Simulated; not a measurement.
# MnPd: one cell under several functionals, part 2 of 4

How much do pressure and electronic structure of MnPd hang on the functional? The cell is held and solved under LDA, PBEsol, PBE. Some runs scale the volume too.

Several functionals; a Materials Project cell.

## 5. PBEsol, PAW

The input, input.yaml:

```yaml
crystal:
  lattice:
    - [3.0010722093, 0.0, 0.0]
    - [0.0, 3.0010722093, 0.0]
    - [0.0, 0.0, 3.34347711]
  atoms:
    - { symbol: Mn, position: [0.0, 0.0, 0.0], spin: 4.0 }
    - { symbol: Pd, position: [0.5, 0.5, 0.5] }
magnetization:
  spin_polarized: true
kpoints:
  mp_grid: { grid: [14, 14, 12] }
  band_path:
    path:
      - [0.0, 0.0, 0.0]
      - [0.0, 0.5, 0.0]
      - [0.5, 0.5, 0.0]
      - [0.0, 0.0, 0.0]
      - [0.0, 0.0, 0.5]
      - [0.0, 0.5, 0.5]
      - [0.5, 0.5, 0.5]
      - [0.0, 0.0, 0.5]
      - [0.0, 0.5, 0.0]
    npoints: 5
scf:
  occupations: { method: fermi_dirac, width: 0.03 }
hamiltonian:
  xc: pbesol
  pseudopotentials: { kind: paw }
output:
  forces: true
  stress: true
  eigenvalues: true
  efg: { contact_densities: true }
```

The log of the run:

```text
Pd: output.efg is read without spin–orbit coupling, which moves field gradients at and beside such atoms by some per cent and up to a factor of two; PAW files take it under magnetization.noncollinear and magnetization.spin_orbit
Engine: dft
Pseudopotentials: kind: paw
Pseudopotential: Mn, paw, valence charge 15, recommended cutoff 420 eV (normal)
Pseudopotential: Pd, paw, valence charge 18, recommended cutoff 420 eV (normal)
Functional definition: PBEsol
  exchange = pbesol_x
  correlation = pbesol_c
Crystal: 2 atoms, lattice volume = 30.113 Å³
Basis set: ecut = 420 eV, 587 PW (Γ), exchange–correlation on 48×48×48 points (8 copies of the dense FFT grid, shifted against one another)
Bands: 23, of which v1, the nominal top of the filled ones, is band 17 counted from 1 (16 counted from 0)
Symmetry: 16 space group operations
Space group: P4/mmm (ITA 123), of the structure as read, at distance tolerance 3.1e-5 Å
Magnetic group: BNS 123.339 (UNI 999), of the structure as read, at distance tolerance 3.1e-5 Å
k-points: 252 of 2352
Non-local potential: Mn, projectors of the file, l = 0: 3, l = 1: 2, l = 2: 3, l = 3: 1
Non-local potential: Pd, projectors of the file, l = 0: 2, l = 1: 2, l = 2: 2, l = 3: 1
PAW form: soft (Blöchl's): semilocal exchange-correlation on the pseudo side does not see the compensation charge
PAW frozen core: Mn, regenerated for the run's functional, and the local potential with it (the file was generated under x = pbe(κ = 0.804, μ = 0.2195149727645171), c = pbe(β = 0.06672455060314922))
PAW frozen core: Pd, regenerated for the run's functional, and the local potential with it (the file was generated under x = pbe(κ = 0.804, μ = 0.2195149727645171), c = pbe(β = 0.06672455060314922))
PAW one-centre angular grid: Mn, 590 points (default); XC on 64 Gauss nodes
PAW one-centre angular grid: Pd, 590 points (default); XC on 64 Gauss nodes
Initial density: superposition of atomic densities (chi_scale 0.1, normalization cell)
Starting moments: Σ|m| = 4 μB on 1 of 2 sites
Initial wavefunctions: pseudopotential atomic-orbital guess
Functional: x = pbesol(κ = 0.804, μ = 0.12345679012345678), c = pbesol(β = 0.046)
SCF iter   1: F=—  HF=-10777.662661 eV  |F-HF|=—  |Δ(HF+E_count)|=         —  Δρ=1.38e-1 (↑9.03e-2 ↓1.38e-1)  dr2=2.23e1  dr2_m=1.83e-1  M=4.113 μB ∫|m|=4.133 μB  β_m=0.30  ethr=3.10e-3  ⟨swp⟩=5.1  Hψ=43925  notcnv=0
Mixer restart at iter 1: flushing history
preconditioner: auto → none  [metal: Δε(μ)=0.006 eV  Ē_g=8.095 eV  σ=0.030 eV  W_gap=0.05  n_scr=6 (ndim 8)  ℏωp=27.9 eV  f_vac=0.000  D(μ)=2.12/eV (n_scr^D=26)  sad-step TF]
SCF iter   2: F=—  HF=-10775.846432 eV  |F-HF|=—  |Δ(HF+E_count)|=    1.82e0  Δρ=5.51e-2 (↑2.89e-2 ↓5.51e-2)  dr2=2.60e0  dr2_m=1.31e-1  M=4.414 μB ∫|m|=4.444 μB  β_m=0.37  ethr=3.10e-3  ⟨swp⟩=2.9  Hψ=26028  notcnv=0  defer=555
SCF iter   3: F=—  HF=-10775.518353 eV  |F-HF|=—  |Δ(HF+E_count)|=   3.28e-1  Δρ=2.23e-2 (↑2.23e-2 ↓1.59e-2)  dr2=1.12e-1  dr2_m=6.00e-2  M=4.427 μB ∫|m|=4.471 μB  β_m=0.50  ethr=3.10e-3  ⟨swp⟩=2.3  Hψ=20307  notcnv=0  defer=621
SCF iter   4: F=—  HF=-10775.517809 eV  |F-HF|=—  |Δ(HF+E_count)|=         —  Δρ=1.02e-2 (↑7.15e-3 ↓1.02e-2)  dr2=4.94e-2  dr2_m=4.14e-3  M=4.422 μB ∫|m|=4.474 μB  β_m=0.50  ethr=3.40e-4  ⟨swp⟩=2.6  Hψ=23821  notcnv=0  defer=624
Mixer restart at iter 4: flushing history
SCF iter   5: F=—  HF=-10775.521648 eV  |F-HF|=—  |Δ(HF+E_count)|=   3.84e-3  Δρ=1.19e-2 (↑1.19e-2 ↓2.43e-3)  dr2=3.62e-2  dr2_m=1.03e-2  M=4.434 μB ∫|m|=4.492 μB  β_m=0.41  ethr=1.50e-4  ⟨swp⟩=2.9  Hψ=25442  notcnv=0  defer=626
SCF iter   6: F=—  HF=-10775.512564 eV  |F-HF|=—  |Δ(HF+E_count)|=   9.08e-3  Δρ=3.71e-3 (↑3.06e-3 ↓3.71e-3)  dr2=3.11e-3  dr2_m=2.18e-3  M=4.427 μB ∫|m|=4.484 μB  β_m=0.56  ethr=1.10e-4  ⟨swp⟩=3.1  Hψ=20495  notcnv=0  defer=626
SCF iter   7: F=—  HF=-10775.518766 eV  |F-HF|=—  |Δ(HF+E_count)|=   6.20e-3  Δρ=1.70e-3 (↑1.55e-3 ↓1.70e-3)  dr2=1.72e-3  dr2_m=3.76e-4  M=4.428 μB ∫|m|=4.488 μB  β_m=0.53  ethr=9.44e-6  ⟨swp⟩=2.1  Hψ=22673  notcnv=0  defer=624
SCF iter   8: F=—  HF=-10775.518824 eV  |F-HF|=—  |Δ(HF+E_count)|=   5.78e-5  Δρ=5.42e-4 (↑3.95e-4 ↓5.42e-4)  dr2=1.40e-4  dr2_m=3.89e-5  M=4.427 μB ∫|m|=4.489 μB  β_m=0.65  ethr=5.20e-6  ⟨swp⟩=2.0  Hψ=15832  notcnv=0  defer=624
SCF iter   9: F=—  HF=-10775.518899 eV  |F-HF|=—  |Δ(HF+E_count)|=   7.59e-5  Δρ=1.24e-4 (↑1.24e-4 ↓8.16e-5)  dr2=2.77e-6  dr2_m=2.16e-6  M=4.427 μB ∫|m|=4.489 μB  β_m=0.82  ethr=4.25e-7  ⟨swp⟩=2.0  Hψ=15772  notcnv=0  defer=624
SCF iter  10: F=—  HF=-10775.518900 eV  |F-HF|=—  |Δ(HF+E_count)|=   5.62e-7  Δρ=1.48e-5 (↑1.48e-5 ↓9.96e-6)  dr2=5.81e-8  dr2_m=2.67e-8  M=4.427 μB ∫|m|=4.489 μB  β_m=0.83  ethr=8.39e-9  ⟨swp⟩=2.1  Hψ=16347  notcnv=0  defer=624
SCF iter  11: F=-10775.518900 eV  HF=-10775.518900 eV  |F-HF|=2.70e-9  |Δ(HF+E_count)|=   1.58e-9  Δρ=2.59e-6 (↑8.85e-7 ↓2.59e-6)  dr2=3.66e-9  dr2_m=4.77e-10  M=4.427 μB ∫|m|=4.489 μB  ethr=1.76e-10  ⟨swp⟩=6.0  Hψ=44783  notcnv=0
SCF 1 converged in 11 iterations: F = -10775.518900 eV  dr2 = 3.66e-9
the search or the solves at the SCF's close seem to have found levels that the self-consistency loop had missed (the run counts 1). By its estimate they hold under 1e-12 electrons; where the run keeps them, the occupations were computed again with them
NSCF: frozen V_eff on 41 k-points
SCF converged after 11 iterations
Magnetization: 4.4272 μB (18.7136 up, 14.2864 down)
Absolute magnetization: 4.4894 μB (∫|ρ↑−ρ↓|, with the PAW one-centre terms)
Spin contamination: 0.0796 ħ² per cell (⟨S²⟩ above its minimum at these occupations)
Per-site moments (μB) at R_I (Å): [(3.921601484412411, 1.1143553701229567), (0.36304187939126625, 1.1143553701229567)]
Free energy (F): -10775.518900 eV
Harris-Foulkes:  -10775.518900 eV  (|F-HF|=2.70e-9)
Internal energy: -10775.516620 eV  (E = F + TS)
E sigma→0 (E₀):  -10775.517760 eV
Entropy (-TS):   -0.002280 eV (-1.140 meV/atom)
Fermi energy:    17.116036 eV
--- Per-component energies (eV) ---
  E_band       = -404.051545
  E_kinetic    = 813.221724
  E_local      = -3728.212785  (includes V_loc(G=0)·N_el)
  E_nonlocal   = 468.389482
  E_hartree    = 1514.577651
  E_xc         = -278.806105
  E_vxc        = -353.917459  (∫ρ·V_xc dr)
  E_paw        = -4958.916807  (= ΣΔE_a)
  E_vpaw       = -632.688269  (= ΣTr[D̂ρ^β])
  E_aug_tail   = 0.000232  (compensation charges beyond the density's cutoff)
  E_ewald      = -4606.242185
  E_core_change = 0.472174  (= ΣΔE_core)
  E_smearing   = -0.002280  (= −TS)
  E_closure    = 0.000000  (closes the sum)
  Σ components = -10775.518900   (vs F -10775.518900, Δ=0.00e0)
--- Forces (eV/Å), atoms counted from 1 ---
  atom   1  Mn    -0.00000000     0.00000000     0.00000000
  atom   2  Pd     0.00000000    -0.00000000    -0.00000000
  max |Σ_I F_I| component: 8.62e-29 eV/Å
--- Stress (GPa, compression-positive) ---
       -6.102855      -0.000000      -0.000000
       -0.000000      -6.102855      -0.000000
       -0.000000      -0.000000      -5.943771
  P = ⅓ Tr σ = -6.0498 GPa (-60.498 kbar)
--- PAW observables at the nuclei: V_zz in 10²¹ V/m², potentials from the cell's mean, atoms counted from 1 ---
  atom   1  Mn V_zz =    -0.653903   η = 0.0000   by run symmetry: allowed
            electrostatic potential = -3036.436976 V   contact ρ = 87589.971014 e/Å³   contact ρ_s (e/Å³): all electrons -2.948774, valence +5.455181
  atom   2  Pd V_zz =    +1.091548   η = 0.0000   by run symmetry: allowed
            electrostatic potential = -7251.547471 V   contact ρ = 864358.765554 e/Å³   contact ρ_s (e/Å³): all electrons -6.412279, valence -5.478043
--- Band table (eV; the first three rows and the last of 504) ---
  k-point 0 ↑: bands = ["-67.7135", "-63.8751", "-33.4642", "-33.4331", "-33.4331", "-32.7036", "-32.7036", "-32.6983", "8.9963", "11.6520", "11.7341", "13.7040", "13.7040", "14.2534", "14.9296", "15.5263", "16.1738", "16.3445", "16.3445", "22.4943", "25.7701", "25.7701", "29.4957"]
  k-point 1 ↑: bands = ["-67.7134", "-63.8751", "-33.4643", "-33.4321", "-33.4321", "-32.7045", "-32.7045", "-32.7009", "9.1047", "11.7012", "11.7781", "13.7195", "13.7195", "14.2830", "14.8715", "15.5204", "16.1383", "16.2488", "16.2488", "21.8982", "25.9892", "25.9892", "30.1545"]
  k-point 2 ↑: bands = ["-67.7131", "-63.8751", "-33.4644", "-33.4294", "-33.4294", "-32.7081", "-32.7069", "-32.7069", "9.4235", "11.8371", "11.9074", "13.7677", "13.7677", "14.3700", "14.7039", "15.5022", "15.9920", "15.9920", "16.0352", "20.5688", "26.6140", "26.6140", "31.4846"]
  k-point 251 ↓: bands = ["-67.3849", "-59.6392", "-33.1752", "-33.1752", "-33.1349", "-28.6199", "-28.6199", "-28.5737", "12.6820", "12.9810", "12.9810", "15.6371", "16.0556", "16.1268", "16.3837", "16.3837", "19.4346", "19.7731", "25.1875", "25.1875", "25.2699", "25.2699", "25.4205"]
```

It took 29 s on 1 thread, shared host.

Result: pressure -6.05 GPa; no gap; spin moments Mn1 3.92, Pd2 0.36 μB; Vzz Mn1 -0.65 (η = 0.00), Pd2 1.09 (η = 0.00) (10²¹ V/m²).

## 6. PBEsol, LAPW, volume × 1.04

The input, input.yaml:

```yaml
crystal:
  lattice:
    - [3.0405645304, 0.0, 0.0]
    - [0.0, 3.0405645304, 0.0]
    - [0.0, 0.0, 3.3874752754]
  atoms:
    - { symbol: Mn, position: [0.0, 0.0, 0.0], spin: 4.0 }
    - { symbol: Pd, position: [0.5, 0.5, 0.5] }
magnetization:
  spin_polarized: true
kpoints:
  mp_grid: { grid: [14, 14, 12] }
scf:
  occupations: { method: fermi_dirac, width: 0.03 }
hamiltonian:
  xc: pbesol
  pseudopotentials: { kind: all_electron, lapw: { basis_error: 0.0005 } }
output:
  forces: true
  stress: true
  eigenvalues: true
```

The log of the run:

```text
LAPW: plane waves up to 8.504 Å⁻¹, error target 5.0e-4 eV per atom; small_component_spin mean_spin; Mn in spheres of 1.338 Å, 15 of its electrons in bands, Dirac shells []; Pd in spheres of 1.399 Å, 28 of its electrons in bands, Dirac shells []
[... 7 set-up lines as earlier in the session ...]
Crystal: 2 atoms, lattice volume = 31.317 Å³
Basis set: ecut = 275.52008214412876 eV, 321 PW (Γ), exchange–correlation at level 2
Bands: 29, of which v1, the nominal top of the filled ones, is band 22 counted from 1 (21 counted from 0)
[... 1 set-up line as earlier in the session ...]
Space group: P4/mmm (ITA 123), of the structure as read, at distance tolerance 3.2e-5 Å
Magnetic group: BNS 123.339 (UNI 999), of the structure as read, at distance tolerance 3.2e-5 Å
k-points: 252 of 2352
[... 3 set-up lines as earlier in the session ...]
Starting moments: Σ|m| = 4 μB on 1 of 2 sites
[... 2 set-up lines as earlier in the session ...]
iter 1 solved again at ethr=1.84e-2 eV; its pass at ethr=1.00e-1 eV (dr2=7.92e0 eV) is discarded
SCF iter   1: F=—  HF=-168741.941381 eV  |F-HF|=—  |Δ(HF+E_count)|=         —  Δρ=7.50e-2 (↑4.57e-2 ↓7.50e-2)  dr2=7.92e0  dr2_m=6.35e-2  M=3.989 μB ∫|m|=4.011 μB  β_m=0.30  ethr=1.84e-2  ⟨swp⟩=2.0  Hψ=93350  notcnv=0
Mixer restart at iter 1: flushing history
preconditioner: auto → Kerker (q_TF=auto, 2.876 Å⁻¹)  [metal: Δε(μ)=0.003 eV  Ē_g=8.748 eV  σ=0.030 eV  W_gap=0.03  n_scr=14 (ndim 8)  ℏωp=27.4 eV  f_vac=0.000  D(μ)=3.34/eV (n_scr^D=40)]
spin=Collinear: Kerker preconditioning applied to the charge; magnetization (m = ρ↑ − ρ↓) channel mixes plain (no charge-response kernel on spin).
iter 2 solved again at ethr=1.20e-3 eV; its pass at ethr=1.84e-2 eV (dr2=5.15e-1 eV) is discarded
SCF iter   2: F=—  HF=-168739.579654 eV  |F-HF|=—  |Δ(HF+E_count)|=    2.36e0  Δρ=2.49e-2 (↑1.14e-2 ↓2.49e-2)  dr2=5.15e-1  dr2_m=3.64e-2  M=4.431 μB ∫|m|=4.453 μB  β_m=0.25  ethr=1.20e-3  ⟨swp⟩=2.0  Hψ=73651  notcnv=0  defer=1
SCF iter   3: F=—  HF=-168738.694009 eV  |F-HF|=—  |Δ(HF+E_count)|=   8.86e-1  Δρ=1.18e-2 (↑8.42e-3 ↓1.18e-2)  dr2=3.75e-2  dr2_m=2.16e-2  M=4.442 μB ∫|m|=4.477 μB  β_m=0.63  ethr=1.20e-3  ⟨swp⟩=2.1  Hψ=41501  notcnv=0
SCF iter   4: F=—  HF=-168738.625607 eV  |F-HF|=—  |Δ(HF+E_count)|=         —  Δρ=5.79e-3 (↑5.07e-3 ↓5.79e-3)  dr2=3.03e-2  dr2_m=4.25e-3  M=4.454 μB ∫|m|=4.505 μB  β_m=0.81  ethr=8.72e-5  ⟨swp⟩=2.0  Hψ=43983  notcnv=0
the basis was enlarged: its passes take 829.4 KiB over the memory plan, 2 of 2 planned eigensolver slots
SCF iter   5: F=—  HF=-168738.624669 eV  |F-HF|=—  |Δ(HF+E_count)|=         —  Δρ=2.55e-3 (↑1.63e-3 ↓2.55e-3)  dr2=4.05e-3  dr2_m=2.39e-4  M=4.450 μB ∫|m|=4.511 μB  β_m=0.81  ethr=7.04e-5  ⟨swp⟩=2.1  Hψ=43536  notcnv=0
Mixer restart at iter 5: flushing history
SCF iter   6: F=—  HF=-168738.643891 eV  |F-HF|=—  |Δ(HF+E_count)|=   1.92e-2  Δρ=3.28e-3 (↑3.28e-3 ↓1.68e-3)  dr2=1.34e-2  dr2_m=3.23e-4  M=4.467 μB ∫|m|=4.533 μB  β_m=0.48  ethr=9.41e-6  ⟨swp⟩=2.9  Hψ=46890  notcnv=0  recentre
SCF iter   7: F=—  HF=-168738.617370 eV  |F-HF|=—  |Δ(HF+E_count)|=   2.65e-2  Δρ=1.26e-3 (↑9.59e-4 ↓1.26e-3)  dr2=1.33e-3  dr2_m=8.34e-5  M=4.456 μB ∫|m|=4.520 μB  β_m=0.79  ethr=9.41e-6  ⟨swp⟩=2.7  Hψ=44416  notcnv=0
SCF iter   8: F=—  HF=-168738.619722 eV  |F-HF|=—  |Δ(HF+E_count)|=   2.35e-3  Δρ=1.28e-3 (↑8.54e-4 ↓1.28e-3)  dr2=2.65e-3  dr2_m=1.42e-5  M=4.459 μB ∫|m|=4.526 μB  β_m=0.56  ethr=3.09e-6  ⟨swp⟩=2.1  Hψ=40553  notcnv=0
SCF iter   9: F=—  HF=-168738.617851 eV  |F-HF|=—  |Δ(HF+E_count)|=   1.87e-3  Δρ=3.40e-4 (↑3.40e-4 ↓3.33e-4)  dr2=2.59e-4  dr2_m=5.88e-7  M=4.458 μB ∫|m|=4.525 μB  β_m=0.78  ethr=3.09e-6  ⟨swp⟩=2.0  Hψ=38093  notcnv=0
SCF iter  10: F=—  HF=-168738.617845 eV  |F-HF|=—  |Δ(HF+E_count)|=   5.69e-6  Δρ=1.02e-4 (↑1.02e-4 ↓8.09e-5)  dr2=1.62e-5  dr2_m=1.86e-7  M=4.458 μB ∫|m|=4.525 μB  β_m=0.80  ethr=6.02e-7  ⟨swp⟩=2.0  Hψ=40307  notcnv=0
SCF iter  11: F=—  HF=-168738.617841 eV  |F-HF|=—  |Δ(HF+E_count)|=   4.28e-6  Δρ=2.22e-5 (↑2.22e-5 ↓2.15e-5)  dr2=5.30e-7  dr2_m=2.78e-8  M=4.458 μB ∫|m|=4.525 μB  β_m=0.90  ethr=3.76e-8  ⟨swp⟩=2.0  Hψ=40307  notcnv=0
SCF iter  12: F=—  HF=-168738.617841 eV  |F-HF|=—  |Δ(HF+E_count)|=   1.21e-7  Δρ=6.54e-6 (↑6.21e-6 ↓6.54e-6)  dr2=5.16e-8  dr2_m=2.65e-10  M=4.458 μB ∫|m|=4.525 μB  β_m=0.95  ethr=1.23e-9  ⟨swp⟩=2.0  Hψ=40307  notcnv=0
SCF iter  13: F=—  HF=-168738.617841 eV  |F-HF|=—  |Δ(HF+E_count)|=   2.36e-8  Δρ=1.04e-6 (↑1.04e-6 ↓1.00e-6)  dr2=1.22e-9  dr2_m=1.48e-11  M=4.458 μB ∫|m|=4.525 μB  β_m=0.90  ethr=1.20e-10  ⟨swp⟩=2.0  Hψ=40307  notcnv=0
SCF iter  14: F=-168738.617841 eV  HF=-168738.617841 eV  |F-HF|=1.50e-8  |Δ(HF+E_count)|=  2.91e-11  Δρ=1.73e-6 (↑1.05e-6 ↓1.73e-6)  dr2=4.82e-9  dr2_m=4.55e-11  M=4.458 μB ∫|m|=4.525 μB  ethr=5.74e-12 (applied; sched 2.85e-12)  ⟨swp⟩=2.0  Hψ=40307  notcnv=0
SCF 1 converged in 14 iterations: F = -168738.617841 eV  dr2 = 4.82e-9
SCF converged after 14 iterations
Magnetization: 4.4577 μB (23.7288 up, 19.2712 down)
Absolute magnetization: 4.5252 μB (∫|ρ↑−ρ↓|)
Spin contamination: 0.0839 ħ² per cell (⟨S²⟩ above its minimum at these occupations)
Per-site moments (μB) at R_I (Å): [(4.05186729600697, 1.3375396364951317), (0.3421385621922397, 1.3994775892211795)]
Free energy (F): -168738.617841 eV
Harris-Foulkes:  -168738.617841 eV  (|F-HF|=1.50e-8)
Internal energy: -168738.615286 eV  (E = F + TS)
E sigma→0 (E₀):  -168738.616563 eV
Entropy (-TS):   -0.002554 eV (-1.277 meV/atom)
Fermi energy:    17.189940 eV
--- Per-component energies (eV) ---
  E_band       = -3476.393210
  E_kinetic    = 175104.557905
  E_xc         = -5248.729446
  E_electrostatic = -338594.443746  (all electrons and nuclei)
  E_smearing   = -0.002554  (= −TS)
  E_closure    = 0.000000  (closes the sum)
  E_atoms      = -168724.008830  (free atoms, spherical and without spin; not in F)
  Σ components = -168738.617841   (vs F -168738.617841, Δ=0.00e0)
  Basis errors (estimates in eV, not in F): energy 1.3e-4 per atom: plane waves 1.1e-4 (5.7e-5 summed), levels above the bands 1.5e-117, relativity 2.2e-8, radial functions 2.4e-5, core shells 3.2e-8; eigenvalues (radial functions only) 8.6e-7; not estimated: angular momenta, meshes, grids; target (lapw.basis_error) 5.0e-4; muffin-tin radii Mn 1.338 Å, Pd 1.399 Å
--- Forces (eV/Å), atoms counted from 1 ---
  atom   1  Mn    -0.00000000     0.00000000     0.00000000
  atom   2  Pd     0.00000000     0.00000000     0.00000000
  max |Σ_I F_I| component: 2.76e-30 eV/Å
--- Stress (GPa, compression-positive) ---
      -10.551389       0.000000       0.000000
        0.000000     -10.551389       0.000000
        0.000000       0.000000     -10.521146
  P = ⅓ Tr σ = -10.5413 GPa (-105.413 kbar)
--- Band table (eV; the first three rows and the last of 504) ---
  k-point 0 ↑: bands = ["-307.8029", "-307.8024", "-307.7913", "-307.7913", "-307.7726", "-67.5006", "-63.8309", "-33.2546", "-33.2278", "-33.2278", "-32.6607", "-32.6607", "-32.6519", "9.3128", "11.9695", "12.0468", "13.8888", "13.8888", "14.4042", "15.0180", "15.5803", "16.1982", "16.3564", "16.3564", "22.4378", "25.6374", "25.6374", "29.1603", "31.7339"]
  k-point 1 ↑: bands = ["-307.8029", "-307.8024", "-307.7913", "-307.7913", "-307.7726", "-67.5006", "-63.8309", "-33.2545", "-33.2269", "-33.2269", "-32.6615", "-32.6615", "-32.6543", "9.4178", "12.0155", "12.0889", "13.9040", "13.9040", "14.4322", "14.9638", "15.5745", "16.1649", "16.2668", "16.2668", "21.8423", "25.8467", "25.8467", "29.8323", "31.6658"]
  k-point 2 ↑: bands = ["-307.8029", "-307.8024", "-307.7913", "-307.7913", "-307.7726", "-67.5004", "-63.8308", "-33.2540", "-33.2243", "-33.2243", "-32.6639", "-32.6639", "-32.6608", "9.7266", "12.1421", "12.2128", "13.9515", "13.9515", "14.5148", "14.8069", "15.5568", "16.0255", "16.0255", "16.0679", "20.5263", "26.4446", "26.4446", "31.2001", "31.4861"]
  k-point 251 ↓: bands = ["-307.7270", "-307.7270", "-307.7165", "-307.7157", "-307.7135", "-67.1881", "-59.5530", "-32.9737", "-32.9737", "-32.9390", "-28.5265", "-28.5265", "-28.4851", "12.9676", "13.2436", "13.2436", "15.7595", "16.2218", "16.2613", "16.5721", "16.5721", "19.4900", "19.8102", "25.0402", "25.0402", "25.0763", "25.0763", "25.1767", "25.4630"]
```

Wall time 3.3 min (1 thread, shared host).

Result: pressure -10.54 GPa; no gap; spin moments Mn1 4.05, Pd2 0.34 μB.

[end of part 2 of 4]
